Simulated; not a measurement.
# AlPt (P2_13): relaxation of cell and atoms with PBE

Aim: the relaxation of cell and atoms of AlPt with PBE.

Everything below comes from runs of the program. Logs are shortened: lines on timing, memory, paths and dates and some standing lists are left out, and cuts for length are marked.

## 1. The crystal as given

The structure is cubic, space group P2_13 (No. 198). The conventional cell has a = 4.879 Å, b = 4.879 Å, c = 4.879 Å, α = 90.00°, β = 90.00°, γ = 90.00°. Pt (site symmetry 3) is surrounded by 7 Al at 2.60 to 2.63 Å. Al (site symmetry 3) has 7 Pt at 2.60 to 2.63 Å as nearest neighbours.

The cell is a database's computed one.

## 2. Relaxation of cell and atoms, PBE, target pressure 2 GPa, at which the enthalpy is minimised

Contents of input.yaml:

```yaml
crystal:
  lattice:
    - [4.87893207, 0.0, 0.0]
    - [0.0, 4.87893207, 0.0]
    - [0.0, 0.0, 4.87893207]
  atoms:
    - { symbol: Pt, position: [0.84493694, 0.65506306, 0.34493694] }
    - { symbol: Pt, position: [0.65506306, 0.34493694, 0.84493694] }
    - { symbol: Pt, position: [0.34493694, 0.84493694, 0.65506306] }
    - { symbol: Pt, position: [0.15506306, 0.15506306, 0.15506306] }
    - { symbol: Al, position: [0.1559679, 0.3440321, 0.6559679] }
    - { symbol: Al, position: [0.3440321, 0.6559679, 0.1559679] }
    - { symbol: Al, position: [0.6559679, 0.1559679, 0.3440321] }
    - { symbol: Al, position: [0.8440321, 0.8440321, 0.8440321] }
hamiltonian:
  xc: pbe
  pseudopotentials: { kind: paw }
kpoints:
  mp_grid: { grid: [5, 5, 5] }
scf:
  occupations: { method: fermi_dirac, width: 0.05 }
output:
  forces: true
  stress: true
  eigenvalues: true
  write_density: true
  write_potential: true
  elf: true
  volumetric_format: npy
relax:
  f_tol: 0.01
  max_steps: 40
  cell: { stress_tol: 0.05, p_target: 2.0 }
```

Potentials or basis: built-in PAW.

Launch:

```bash
> dft run input.yaml --threads 4 --pin off --max-ram 11264MiB --backend cpu --events-out ev --progress --plain --runs-dir out
```

The program printed:

```text
Warning: RAYON_NUM_THREADS=4 ignored (pool sized by the plan → 4); use --threads N
Engine: dft, aarch64-unknown-linux-gnu
Pseudopotentials: kind: paw
Pseudopotential: Pt, paw, valence charge 18, recommended cutoff 420 eV (normal), Pt.paw
Pseudopotential: Al, paw, valence charge 3, recommended cutoff 420 eV (normal), Al.paw
Functional definition: PBE
  parameter kappa = 0.804
  parameter beta = 0.06672455060314922
  exchange = pbe_x(kappa = kappa, mu = beta*pi^2/3)
  correlation = pbe_c(beta = beta)
Crystal: 8 atoms, lattice volume = 116.138 Å³
Basis set: ecut = 420 eV, 2301 PW (Γ), exchange–correlation on 72×72×72 points (8 copies of the dense FFT grid, shifted against one another)
Bands: 51, of which v1, the nominal top of the filled ones, is band 42 counted from 1 (41 counted from 0)
Symmetry: 12 space group operations
Space group: P213 (ITA 198), of the structure as read, at distance tolerance 4.9e-5 Å
k-points: 11 of 125 (time reversal used)
Non-local potential: Pt, projectors of the file, l = 0: 3, l = 1: 2, l = 2: 2, l = 3: 1
Non-local potential: Al, projectors of the file, l = 0: 2, l = 1: 2, l = 2: 1
PAW form: soft (Blöchl's): semilocal exchange-correlation on the pseudo side does not see the compensation charge
PAW one-centre angular grid: Pt, 590 points (default); XC on 64 Gauss nodes
PAW one-centre angular grid: Al, 110 points (default); XC on 64 Gauss nodes
Initial density: superposition of atomic densities (neutral atoms: chi_scale 0, normalization atom), corrected by the library's trained network
Initial wavefunctions: pseudopotential atomic-orbital guess
Functional: x = pbe(κ = 0.804, μ = 0.2195149727645171), c = pbe(β = 0.06672455060314922)
SCF iter   1: F=—  HF=-52250.326394 eV  |F-HF|=—  |Δ(HF+E_count)|=         —  Δρ=4.52e-3  dr2=1.67e-2  ethr=1.77e-3  ⟨swp⟩=6.8  Hψ=2234  notcnv=0  defer=6
preconditioner: auto → Resta (q_TF=auto, 2.585 Å⁻¹)  ε∞=10.6  [insulator: Δε(μ)=0.189 eV  Ē_g=8.037 eV  σ=0.050 eV  W_gap=0.68  n_scr=32 (ndim 8)  ℏωp=24.8 eV  f_vac=0.000  D(μ)=1.34/eV (n_scr^D=6)  ε∞_Penn≈10.6]
SCF iter   2: F=—  HF=-52250.326022 eV  |F-HF|=—  |Δ(HF+E_count)|=   3.72e-4  Δρ=2.38e-3  dr2=3.68e-3  ethr=1.99e-5  ⟨swp⟩=1.6  Hψ=664  notcnv=0  defer=18
SCF iter   3: F=—  HF=-52250.326199 eV  |F-HF|=—  |Δ(HF+E_count)|=   1.78e-4  Δρ=4.19e-4  dr2=1.34e-4  ethr=4.38e-6  ⟨swp⟩=2.5  Hψ=783  notcnv=0  defer=18
SCF iter   4: F=—  HF=-52250.326208 eV  |F-HF|=—  |Δ(HF+E_count)|=   8.60e-6  Δρ=5.60e-5  dr2=2.13e-6  ethr=1.60e-7  ⟨swp⟩=2.3  Hψ=805  notcnv=0  defer=18
SCF iter   5: F=—  HF=-52250.326042 eV  |F-HF|=—  |Δ(HF+E_count)|=   1.66e-4  Δρ=8.01e-6  dr2=6.86e-8  ethr=1.19e-10  ⟨swp⟩=11.2  Hψ=3967  notcnv=0
SCF iter   6: F=-52250.326042 eV  HF=-52250.326042 eV  |F-HF|=2.04e-10  |Δ(HF+E_count)|=   9.09e-9  Δρ=1.60e-6  dr2=2.34e-9  ethr=8.16e-11  ⟨swp⟩=4.9  Hψ=2920  notcnv=0
SCF 1 converged in 6 iterations: F = -52250.326042 eV  dr2 = 2.34e-9
relax step   1: F+E_penalty+E_count = -52250.32604168 eV  Δ(F+E_penalty+E_count) = +0.000e0 eV  max|allowed force component| = 1.460e-2 eV/Å  Δτ_max = 0.0000 Å  P = +4.523 GPa  Ω = 116.138 Å³  (6 SCF iters, dr2 threshold 1.00e-7 eV, accepted)
Crystal: 8 atoms, lattice volume = 118.514 Å³
Basis set: ecut = 420 eV, 2325 PW (Γ), exchange–correlation on 72×72×72 points (8 copies of the dense FFT grid, shifted against one another)
Initial density: handed on by an earlier stage of this run
Initial wavefunctions: those handed on with the density
iter 1 solved again at ethr=1.35e-5 eV; its pass at ethr=3.10e-3 eV (dr2=1.13e-2 eV) is discarded
SCF iter   1: F=—  HF=-52250.365451 eV  |F-HF|=—  |Δ(HF+E_count)|=         —  Δρ=2.60e-3  dr2=1.27e-2  ethr=1.35e-5  ⟨swp⟩=2.0  Hψ=2485  notcnv=0
preconditioner: auto → Resta (q_TF=auto, 2.576 Å⁻¹)  ε∞=10.8  [insulator: Δε(μ)=0.197 eV  Ē_g=7.876 eV  σ=0.050 eV  W_gap=0.70  n_scr=32 (ndim 8)  ℏωp=24.6 eV  f_vac=0.000  D(μ)=1.42/eV (n_scr^D=6)  ε∞_Penn≈10.8]
SCF iter   2: F=—  HF=-52250.362826 eV  |F-HF|=—  |Δ(HF+E_count)|=   2.63e-3  Δρ=1.28e-3  dr2=2.92e-3  ethr=1.35e-5  ⟨swp⟩=1.1  Hψ=588  notcnv=0
SCF iter   3: F=—  HF=-52250.362164 eV  |F-HF|=—  |Δ(HF+E_count)|=   6.62e-4  Δρ=2.31e-4  dr2=5.24e-5  ethr=3.48e-6  ⟨swp⟩=2.0  Hψ=796  notcnv=0
SCF iter   4: F=—  HF=-52250.362011 eV  |F-HF|=—  |Δ(HF+E_count)|=   1.52e-4  Δρ=5.16e-5  dr2=5.29e-6  ethr=6.24e-8  ⟨swp⟩=2.9  Hψ=1113  notcnv=0
[... 32 lines left out ...]
SCF iter   7: F=-52250.356161 eV  HF=-52250.356161 eV  |F-HF|=1.46e-11  |Δ(HF+E_count)|=  2.91e-11  Δρ=2.08e-9  dr2=8.05e-15  ethr=1.00e-12  ⟨swp⟩=1.0  Hψ=561  notcnv=0
SCF iter   8: F=-52250.356161 eV  HF=-52250.356161 eV  |F-HF|=1.46e-11  |Δ(HF+E_count)|=  4.37e-11  Δρ=7.50e-10  dr2=7.88e-16  ethr=1.00e-12  ⟨swp⟩=2.0  Hψ=1451  notcnv=0
SCF 4 converged in 8 iterations: F = -52250.356161 eV  dr2 = 7.88e-16
relax step   4: F+E_penalty+E_count = -52250.35616063 eV  Δ(F+E_penalty+E_count) = -6.371e-4 eV  max|allowed force component| = 4.037e-3 eV/Å  Δτ_max = 0.0000 Å  P = +1.967 GPa  Ω = 117.627 Å³  stress off target by 3.33e-2 GPa  SCF on the basis re-selected at this cell (its energy is not comparable with the rows above)  (8 SCF iters)
basis re-selected at this cell: Δ(F+E_penalty+E_count) = -6.371e-4 eV, ΔP = +0.003 GPa vs the last step (what re-selecting the basis moved, of the pressure what is left beyond the Pulay correction that the steps carried, after the strain that the cell walked since its last selection, with what the two solves' SCF thresholds leave and, on support functions, any second-order correction that the steps lacked; it is no measure of the basis error at this ecutwfc). This SCF's stress stands 3.33e-2 GPa from its target on what of the cell is left free (relax.cell.stress_tol is 5.00e-2 GPa) and its largest allowed force component is 4.04e-3 eV/Å (relax.f_tol is 1.00e-2 eV/Å): within both
SCF converged after 8 iterations
Free energy (F): -52250.356161 eV
Harris-Foulkes:  -52250.356161 eV  (|F-HF|=1.46e-11)
Internal energy: -52250.344301 eV  (E = F + TS)
E sigma→0 (E₀):  -52250.350231 eV
Entropy (-TS):   -0.011860 eV (-1.482 meV/atom)
Fermi energy:    16.544163 eV
--- Per-component energies (eV) ---
  E_band       = -887.164614
  E_kinetic    = 2657.640143
  E_local      = -8736.797010  (includes V_loc(G=0)·N_el)
  E_nonlocal   = 833.509129
  E_hartree    = 3433.398993
  E_xc         = -1214.751512
  E_vxc        = -1338.832637  (∫ρ·V_xc dr)
  E_paw        = -39685.330626  (= ΣΔE_a)
  E_vpaw       = -1169.482999  (= ΣTr[D̂ρ^β])
  E_aug_tail   = 0.000775  (compensation charges beyond the density's cutoff)
  E_ewald      = -9538.014194
  E_smearing   = -0.011860  (= −TS)
  E_closure    = 0.000000  (closes the sum)
  Σ components = -52250.356161   (vs F -52250.356161, Δ=0.00e0)
--- Forces (eV/Å), atoms counted from 1 ---
  atom   1  Pt     0.00403721    -0.00403721     0.00403721
  atom   2  Pt    -0.00403721     0.00403721     0.00403721
  atom   3  Pt     0.00403721     0.00403721    -0.00403721
  atom   4  Pt    -0.00403721    -0.00403721    -0.00403721
  atom   5  Al    -0.00269638     0.00269638    -0.00269638
  atom   6  Al     0.00269638    -0.00269638    -0.00269638
  atom   7  Al    -0.00269638    -0.00269638     0.00269638
  atom   8  Al     0.00269638     0.00269638     0.00269638
  max |Σ_I F_I| component: 3.12e-17 eV/Å
--- Stress (GPa, compression-positive) ---
        1.966734       0.000000      -0.000000
        0.000000       1.966734       0.000000
       -0.000000       0.000000       1.966734
  P = ⅓ Tr σ = 1.9667 GPa (19.667 kbar)
--- Band table (eV; the first three rows and the last of 11) ---
  k-point 0: bands = ["-82.1045", "-82.0987", "-82.0987", "-82.0987", "-36.4097", "-36.4097", "-36.4097", "-36.3581", "-36.3581", "-36.3581", "-36.3552", "-36.3110", "-36.3110", "-36.2881", "-36.2881", "-36.2881", "5.4256", "9.6878", "9.6878", "9.6878", "11.1598", "11.1598", "11.1598", "11.6338", "11.6338", "11.6338", "12.0220", "12.4861", "12.4861", "12.5088", "12.5088", "12.5088", "13.4565", "13.4565", "13.4565", "14.4709", "14.4709", "14.7945", "14.7945", "14.7945", "16.2867", "16.2867", "16.2867", "20.6429", "20.6429", "20.6429", "20.8247", "20.8247", "21.0364", "21.5519", "21.5519"]
  k-point 1: bands = ["-82.1041", "-82.0999", "-82.0986", "-82.0981", "-36.4161", "-36.4114", "-36.3987", "-36.3697", "-36.3638", "-36.3581", "-36.3409", "-36.3095", "-36.3063", "-36.2916", "-36.2911", "-36.2877", "5.7152", "9.0589", "9.7524", "9.8611", "10.8740", "11.0480", "11.3647", "11.4912", "11.5582", "11.9743", "12.0070", "12.1354", "12.2473", "12.4959", "12.6829", "13.0161", "13.3256", "13.5005", "13.8439", "14.2450", "14.3168", "14.3464", "14.8143", "15.2060", "15.9686", "16.0528", "17.6980", "19.1931", "19.5466", "19.8321", "19.8452", "20.7373", "21.1725", "21.5408", "21.8285"]
  k-point 2: bands = ["-82.1030", "-82.1014", "-82.0982", "-82.0980", "-36.4176", "-36.4152", "-36.3858", "-36.3743", "-36.3724", "-36.3660", "-36.3226", "-36.3093", "-36.2982", "-36.2976", "-36.2956", "-36.2909", "6.5504", "7.7971", "9.8524", "9.9143", "10.6870", "10.8546", "11.4838", "11.5855", "11.8226", "11.8331", "11.9326", "11.9764", "12.3356", "12.8262", "13.0095", "13.2078", "13.2475", "13.4386", "13.8068", "14.0431", "14.1381", "14.4436", "14.7768", "15.2002", "15.6044", "16.1702", "17.5240", "18.2025", "19.2210", "19.2243", "20.6068", "20.9097", "21.6210", "21.7434", "22.1170"]
  k-point 10: bands = ["-82.1011", "-82.1007", "-82.0995", "-82.0993", "-36.4099", "-36.4078", "-36.4000", "-36.3964", "-36.3557", "-36.3507", "-36.3373", "-36.3318", "-36.2940", "-36.2914", "-36.2867", "-36.2849", "8.4446", "9.1777", "9.2478", "9.3285", "10.2504", "10.3870", "10.9646", "11.1829", "11.6397", "11.7173", "11.7572", "11.9443", "12.2491", "12.4535", "12.5490", "12.6835", "13.5125", "13.6425", "13.7428", "13.8569", "13.9581", "14.0515", "14.0649", "14.3030", "15.3382", "15.5977", "16.2727", "16.6403", "21.6258", "22.1313", "22.3532", "22.5897", "22.8035", "23.2710", "23.5512"]
--- Relaxed structure (3 steps of the walk, 3 accepted, 1 SCFs on fresh bases) ---
  F+E_penalty+E_count = -52250.35616063 eV   max|allowed force component| = 4.037e-3 eV/Å   (the final SCF, on the basis selected at the relaxed cell)
  cell:  # Å, volume = 117.6268 Å³
    - [4.899691877737822, -3.0814879110195774e-33, -2.3111159332646827e-33]
    - [-3.0814879110195774e-33, 4.899691877737822, 1.2839532962581572e-34]
    - [-2.0543252740130515e-33, 1.2839532962581572e-34, 4.899691877737822]
  atoms:
    - { symbol: Pt, position: [0.8450503513963569, 0.654949648603643, 0.3450503513963571] }
    - { symbol: Pt, position: [0.654949648603643, 0.3450503513963571, 0.8450503513963569] }
    - { symbol: Pt, position: [0.3450503513963571, 0.8450503513963569, 0.654949648603643] }
    - { symbol: Pt, position: [0.15494964860364294, 0.15494964860364294, 0.15494964860364294] }
    - { symbol: Al, position: [0.15583958630360348, 0.34416041369639644, 0.6558395863036035] }
    - { symbol: Al, position: [0.34416041369639644, 0.6558395863036035, 0.15583958630360348] }
    - { symbol: Al, position: [0.6558395863036035, 0.15583958630360348, 0.34416041369639644] }
    - { symbol: Al, position: [0.8441604136963965, 0.8441604136963965, 0.8441604136963965] }
```

It took 9.7 s on 4 threads of Arm Neoverse V1, shared host; peak memory 0.45 GiB.

Results:

| Quantity | Value |
| --- | --- |
| Free energy | -52250.3562 eV |
| Relaxed volume | 14.70 Å³/atom |
| Relaxed cell | a = 4.900 Å, b = 4.900 Å, c = 4.900 Å, α = 90.00°, β = 90.00°, γ = 90.00° |
| Space group after relaxing (to 0.05 Å) | P2_13 (No. 198) |
| Energy change on relaxing (the enthalpy is what falls) | -3.8 meV/atom |
| Ionic steps | 4 |
| Pressure after relaxing | 2.0 GPa |
| Largest force after relaxing | 0.007 eV/Å |
| Band gap on the k mesh | none (metal or under the smearing width) |

Forces in eV/Å, atoms in the order of the input:
```
Pt   0.004 -0.004  0.004
Pt  -0.004  0.004  0.004
Pt   0.004  0.004 -0.004
Pt  -0.004 -0.004 -0.004
Al  -0.003  0.003 -0.003
Al   0.003 -0.003 -0.003
Al  -0.003 -0.003  0.003
Al   0.003  0.003  0.003
```

Step by step:
| step | energy change (eV) | largest force (eV/Å) | volume (Å³) |
| --- | --- | --- | --- |
| 1 | 0.0000 | 0.0253 | 116.14 |
| 2 | -0.0360 | 0.0092 | 118.51 |
| 3 | -0.0295 | 0.0070 | 117.63 |
| 4 | -0.0301 | 0.0070 | 117.63 |

Final structure:
```
CELL_PARAMETERS angstrom
4.89969 0.00000 0.00000
0.00000 4.89969 0.00000
0.00000 0.00000 4.89969
ATOMIC_POSITIONS crystal
Pt 0.84505 0.65495 0.34505
Pt 0.65495 0.34505 0.84505
Pt 0.34505 0.84505 0.65495
Pt 0.15495 0.15495 0.15495
Al 0.15584 0.34416 0.65584
Al 0.34416 0.65584 0.15584
Al 0.65584 0.15584 0.34416
Al 0.84416 0.84416 0.84416
```

Levels at points of the mesh, in eV from the Fermi level:
| k point | band 40 | band 41 | band 42 | band 43 | band 44 | band 45 |
| --- | --- | --- | --- | --- | --- | --- |
| (0.00, 0.00, 0.00) | -1.75 | -0.26 | -0.26 | -0.26 | 4.10 | 4.10 |

Caveat: the plane-wave basis is chosen anew once the cell has moved, so the energies of steps on either side of that aren't comparable. Spin-orbit coupling is left out, which matters for the levels of Pt.
